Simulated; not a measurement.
## Two states of GdAg

```
Ag Gd
1.0
     3.63167    3.63167    0.00000
     3.63167   -3.63167    0.00000
     0.00000    0.00000    3.63167
Ag Gd
2 2
Direct
  0.00000 0.00000 0.00000
  0.50000 0.50000 0.00000
  0.00000 0.50000 0.50000
  0.50000 0.00000 0.50000
```

The numbers come from plane-wave PAW DFT: PBE, 420 eV, 5×5×7 Γ-centred k points, fermi-dirac occupations (width 0.074 eV). Nothing was relaxed.

State A: Gd3 up, Gd4 up (collinear spin). State B: Gd3 up, Gd4 down (collinear spin).

Problem. Which state is lower, and how do they differ?

Solution. State B is lower by 9.2 meV an atom at zero smearing; in free energy at this smearing B lies -7.5 meV an atom from A.

```csv
state,free energy (meV/atom),largest moment in a small sphere (μB),net moment (μB/cell),gap on mesh (eV),pressure (GPa),largest force (eV/Å)
A,7.5,7.02,14.48,metal,2.9,0.00
B,0.0,7.04,0.00,metal,3.1,0.00
```

Origin: a database entry at a rescaled volume. Caveats: f shells without a U or exact exchange are poorly placed.

Of two timed runs behind this (inputs of 4 atoms), the shorter took 29 s of wall time and the longer 49 s, on one thread (processor not recorded). The program was a development build.
